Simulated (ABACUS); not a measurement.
TiSi in ABACUS: the effect of basis

TiSi:

```
Ti Si
1.0
     3.79895    0.00000    0.00000
     0.00000    1.80670    2.13948
     0.00000   -1.80670    2.13948
Ti Si
1 1
Direct
  0.00000 0.04484 0.04484
  0.50000 0.55666 0.55666
```

The cell comes from a database or a generator and needn't be the stable form of this composition.

Alike in all runs:

```yaml
Program: ABACUS 3.10.1
Task: single point
Functional: PBE
Potentials_or_basis: PseudoDojo NC SR 0.4.1 PBE standard
k_mesh: 5 × 7 × 7
Occupations: fermi-dirac, width 0.05 eV
Spin: no spin polarisation
```

| basis | cutoff | pressure (GPa) |
| --- | --- | --- |
| DZP | 1361 eV | ? |
| TZDP | 1361 eV | 0.0 |
| pw | 1143 eV | -0.3 |

**Question.** What does the run with basis DZP give?

**Answer.** Pressure 1.1 GPa.

Caveats: the atomic orbitals were generated for these runs and aren't a published set (some runs); the basis of atomic orbitals isn't converged, which shifts pressures, moduli and gaps (some runs).

Timing: 3 timed runs behind this (PBE single point; inputs of 2 atoms) needed 5 to 7.5 s of wall time each, on 4 MPI ranks of Intel Xeon 6975P-C (Granite Rapids). The hosts were shared, so the times are rough.
